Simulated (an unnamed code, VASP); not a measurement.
## Ru, level by level in two programs

```
Ru
1.0
     2.68764    0.00000    0.00000
    -1.34382    2.32756    0.00000
     0.00000    0.00000    4.25316
Ru
2
Direct
  0.66667 0.33333 0.75000
  0.33333 0.66667 0.25000
```

Change from the starting cell: volume scaled by 0.98.

Single points on this cell with VASP 6.6.1 and the unnamed code. Each row is one pair of runs. Alike in all rows: spin: off; k mesh: 11 × 11 × 6; smearing: fermi-dirac, width 0.05 eV; VASP's potentials, cutoff: VASP PAW PBE potentials, release 64 (Ru_pv), 520 eV.

```tsv
level	unnamed code's potentials, cutoff	gap on the k mesh at the Fermi level (eV), VASP	gap on the k mesh at the Fermi level (eV), the unnamed code	pressure (GPa), VASP	pressure (GPa), the unnamed code	largest component of the traceless stress (GPa), VASP	largest component of the traceless stress (GPa), the unnamed code
PBE	unnamed-code PAW, 420 eV	none	?	11.6	?	0.26	?
PBE	unnamed-code PAW earlier set, 840 eV	none	none	11.6	11.6	0.26	0.22
PBE	PseudoDojo stringent (PBE files), 1143 eV	none	none	11.6	12.2	0.26	0.28
PBE	JTH PAW, 1800 eV	none	none	11.6	11.4	0.26	0.29
PBE	SPMS NC, 653 eV	none	none	11.6	12.4	0.26	0.29
PBE	PseudoDojo standard (PBE files), 1143 eV	none	none	11.6	12.2	0.26	0.28
PBE	unnamed-code NC, 1143 eV	none	none	11.6	11.6	0.26	0.23
PBEsol	unnamed-code PAW, 420 eV	none	none	0.4	0.5	0.05	0.06
```

**Question.** Fill in what the unnamed code gave in row 1.

**Answer.** gap on the k mesh at the Fermi level (eV): none; pressure (GPa): 11.7; largest component of the traceless stress (GPa): 0.24.

A gap of «none» marks a metal or a gap that the smearing closes.

Caveats: the PAW data sets were made with another functional, which shifts forces and pressure a little (VASP); the PAW data sets come from PBE, with cores solved anew for the run's functional, which leaves a small shift of forces and pressure (unnamed code).

Wall times: PBE single point in the unnamed code (7 runs), 1.2 to 5 s each on 1 to 2 threads; PBEsol single point in the unnamed code, 2.8 s on one thread. They ran on various AMD EPYC, Arm Neoverse and Intel Xeon processors. The times give a sense of scale, and aren't a controlled comparison. The hosts were shared, so the times are rough. The unnamed code was a development build.
